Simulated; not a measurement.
## Mg3Co: single point with PBE

Mg3Co:

```xyz
4
Lattice="3.0455 0.0000 0.0000 0.0000 4.6024 0.0000 0.0000 0.0000 5.0309" Properties=species:S:1:pos:R:3 pbc="T T T"
Co    1.5227    0.0000    0.8163
Mg    1.5227    2.3012    4.2885
Mg    0.0000    2.3012    1.5866
Mg    0.0000    0.0000    3.3705
```

The cell comes from a database or a generator and needn't be the stable form of this composition.

* Program: an electronic-structure code
* Task: single point
* Functional: PBE
* Potentials or basis: built-in PAW
* Cutoff: 420 eV (not typed: the program's choice for these potentials)
* k mesh: 9 × 6 × 5
* Occupations: fermi-dirac, width 0.05 eV
* Spin: collinear spin, ferromagnetic start
* Starting moments: [2.0, 0.0, 0.0, 0.0] μB

| Property | Result |
| --- | --- |
| Pressure | 1.1 GPa |
| Largest force | 0.137 eV/Å |
| Band gap on the k mesh | none (metal or under the smearing width) |
| Net moment | 1.15 μB per cell |
| Absolute moment | 1.50 μB per cell |
| Site moments | Co +1.27; Mg +0.00, -0.02, -0.03 μB |

Forces in eV/Å, atoms in the order of the input:
```
Co   0.000  0.000  0.052
Mg   0.000  0.000 -0.137
Mg   0.000  0.000  0.096
Mg   0.000  0.000 -0.011
```

Stress tensor (GPa, compression positive):
```
-1.41  0.00  0.00
 0.00  2.31  0.00
 0.00  0.00  2.28
```

Levels at points of the mesh, in eV from the Fermi level:
Spin up:
```
            k point  band 22  band 23  band 24  band 25  band 26  band 27
 (0.00, 0.00, 0.00)    -1.40    -1.32    -0.90    -0.67     1.32     4.33
(0.00, -0.50, 0.00)    -1.40    -1.35    -0.55    -0.06     1.55     1.63
```
Spin down:
```csv
k point,band 20,band 21,band 22,band 23,band 24,band 25,band 26,band 27
"(0.00, 0.00, 0.00)",-1.49,-1.00,-0.66,-0.15,0.11,0.17,1.81,4.33
"(0.00, -0.50, 0.00)",-1.42,-0.67,-0.45,-0.14,0.08,0.17,1.91,2.02
```

Wall time 34 s on 2 threads of Arm Neoverse N1 (shared host), peak memory 0.5 GiB.
